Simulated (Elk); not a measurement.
GeSe under changes of volume

One of the cells (22.594 Å³/atom); the others are scaled copies at fixed shape and fractional positions:

```
Se Ge
1.0
     0.00000    2.82705    2.82705
     2.82705    0.00000    2.82705
     2.82705    2.82705    0.00000
Se Ge
1 1
Direct
  0.50000 0.50000 0.50000
  0.00000 0.00000 0.00000
```

Measurements of this composition are mostly on another form, of space group No. 62.

```yaml
Program: Elk 11.2.3 (patched build)
Functional: PBE
Potentials_or_basis: APW+lo converged
rgkmax: 10
k_mesh: 8 × 8 × 8
Occupations: fermi-dirac, width 0.05 eV
Spin: no spin polarisation
```

| volume (Å³/atom) | energy over the lowest point (meV/atom) | gap on the mesh (eV) |
| --- | --- | --- |
| 20.822 | 32.30 | 0.36 |
| 21.265 | 18.08 | 0.28 |
| 21.708 | 8.25 | 0.21 |
| 22.594 | 0.00 | 0.07 |
| 23.037 | ? | ? |
| 23.481 | 4.38 | 0.05 |

**Question.** What does the run at 23.037 Å³/atom give?

**Answer.** Energy over the lowest point 0.78 meV/atom; gap on the mesh 0.01 eV.

Worked out: A Birch-Murnaghan fit of order 3 (a polynomial in V^(-2/3)) to the other rows has its minimum at 22.70 Å³/atom with B0 = V·E''(V) = 57 GPa and B' = 4.7. It gives 0.78 meV/atom at 23.037 Å³/atom, against the run's 0.78.

Energies are extrapolated to zero smearing.

Caveats: some core charge leaks from the spheres.

A mesh can miss the band edges. Spin-orbit coupling on Ge, Se is left out.

Timing: 6 timed runs behind this (PBE equation of state; inputs of 2 atoms) took 22 to 26 s of wall time each (median 23 s), on 4 threads of Arm Neoverse V2. Launch command: `OMP_NUM_THREADS=4 elk`. The hosts were shared with other jobs, which can slow a run.
